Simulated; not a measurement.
Input and command of a plane-wave DFT calculation:

```yaml
crystal:
  lattice:
    - [-2.47805, 2.631704, 1.484833]
    - [2.47805, -2.631704, 1.484833]
    - [2.47805, 2.631704, -1.484833]
  atoms:
    - { symbol: Ga, position: [0.602063, 0.102063, 0.5] }
    - { symbol: As, position: [0.952416, 0.952416, 0.0] }
basis:
  ecutwfc: 500
kpoints:
  mp_grid: { grid: [18, 18, 18] }
hamiltonian:
  xc: r2scan
scf:
  occupations: { method: gaussian, width: 0.15 }
output:
  forces: true
  stress: true
  eigenvalues: true
  write_density: true
  write_potential: true
  elf: true
  volumetric_format: npy
```

```bash
dft run input.yaml --threads 1 --pin off --max-ram 2560MiB --backend cpu --events-out ev --progress --plain --runs-dir out
```

Processor: Arm Neoverse V1, 1 thread, on a host shared with other jobs.

Estimate time, memory and problem size.

About 2.8 min on 1 thread of Arm Neoverse V1 (shared host), peak memory 1.1 GiB. It solves 18 bands at 865 k points (the mesh reduced by the symmetry that the task leaves, which can be less than the crystal's) with about 969 plane waves, in 7 SCF iterations.
